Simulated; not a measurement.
MnI2:

```
I Mn
1.0
     4.16000    0.00000    0.00000
    -2.08000    3.60267    0.00000
     0.00000    0.00000    6.82000
I Mn
2 1
Direct
  0.66667 0.33333 0.75000
  0.33333 0.66667 0.25000
  0.00000 0.00000 0.00000
```

Base run:

| Quantity | Value |
| --- | --- |
| Program | unnamed code |
| Functional | PBE |
| Potentials or basis | built-in PAW |
| Cutoff | 420 eV (not typed: the program's choice for these potentials) |
| k mesh | 7 × 7 × 4 |
| Occupations | fermi-dirac, width 0.05 eV |
| Spin | no spin polarisation |

Its results: band gap on the k mesh none (metal or under the smearing width); pressure -7.3 GPa; largest force 1.640 eV/Å.

Problem. The run is repeated on the same cell with these changes: spin from no spin polarisation to collinear spin, random start. What comes out?

Solution. Band gap on the k mesh 1.17 eV, indirect (least direct gap 1.31 eV); pressure -0.5 GPa; net moment -5.00 μB per cell; site moments I -0.10; Mn -4.49 μB; largest force 0.383 eV/Å.

Caveats: the cell's inner coordinates are idealised or old, which leaves forces on the atoms; this functional lacks dispersion, which binds the layers, so the pressure and a relaxed spacing across them are unreliable; an odd number of electrons without spin polarisation forces a metal (some runs); a magnetic or distorted state may lie lower (some runs); semilocal functionals often make such compounds metallic where correlation or magnetic order opens a gap, which also shifts bond lengths (some runs); odd divisions of the mesh miss points on the zone boundary, where band edges often lie, so the gap on the mesh can be too wide (some runs); spin-orbit coupling is left out, which moves the levels of the heavy elements (some runs).

A k mesh can miss the band edges.

Of two timed runs behind this (PBE single point; inputs of 3 atoms), the shorter took 4 s of wall time and the longer 13 s, on 2 threads of Intel Xeon Platinum 8259CL (Skylake/Cascade Lake). Launch command: `dft run input.yaml --threads 2 --pin off --max-ram 5632MiB --backend cpu --events-out ev --progress --plain --runs-dir out`. The hosts were shared, so the times are rough. The program was a development build.
